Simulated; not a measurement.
A relaxed cell of GeF2 is given with its symmetry left out. The cell was found from a structure generator's guess, not taken from experiment.

These are results of DFT PBE, scalar-relativistic, plane waves, PAW, not measurements. Cutoff 420 eV, Γ-centred mesh, Gaussian smearing, no spin polarisation.

```cif
data_structure
_symmetry_space_group_name_H-M 'P 1'
_symmetry_Int_Tables_number 1
_cell_length_a 3.9179
_cell_length_b 3.9179
_cell_length_c 3.9179
_cell_angle_alpha 60.000
_cell_angle_beta 60.000
_cell_angle_gamma 60.000
_cell_volume 42.53
loop_
_atom_site_label
_atom_site_type_symbol
_atom_site_fract_x
_atom_site_fract_y
_atom_site_fract_z
_atom_site_occupancy
Ge1 Ge 0.50000 0.50000 0.50000 1
F1 F 0.25000 0.25000 0.25000 1
F2 F 0.75000 0.75000 0.75000 1
```

The zero of energy is the elements' standard structures at the same level (F₂ as a molecule); no fitted shifts are applied.

(1) Find its symmetry and describe it.

(2) How far does it lie from the elements in energy?

(3) Is it a metal?

Answers

(1) Fm-3m (No. 225), the fluorite type. Conventional cell: a = 5.541 Å. Ge is surrounded by 8 F at 2.40 Å; around F lie 4 Ge at 2.40 Å and 6 F at 2.77 Å.

(2) −1.902 eV/atom.

(3) No, the gap on the 6×6×6 mesh is 3.81 eV.

The last run used a 6×6×6 mesh for its 3-atom cell and Gaussian smearing of 0.02 eV. Kohn–Sham gaps at this level usually fall short of measured ones. A structure relaxed within its symmetry needn't be a true minimum. Another cell of GeF2 relaxed alike, in P2_12_12_1 (a cell as deposited in COD), lies 192 meV/atom lower, so this cell isn't the stable form at this level.

Wall times, where recorded: PBE single point (3 atoms), 1.9 s; PBE cell relaxation (3 runs, 3 to 12 atoms), 10 s to 8.5 min each. They ran on one thread of Intel Xeon Platinum 8259CL (Skylake/Cascade Lake). Launch command: `dft run input.yaml --threads 1 --pin off --max-ram 2560MiB --backend cpu --events-out ev --progress --plain --runs-dir out`. Each time covers all that its run computed. The hosts were shared, so the times are rough. The program was a development build.
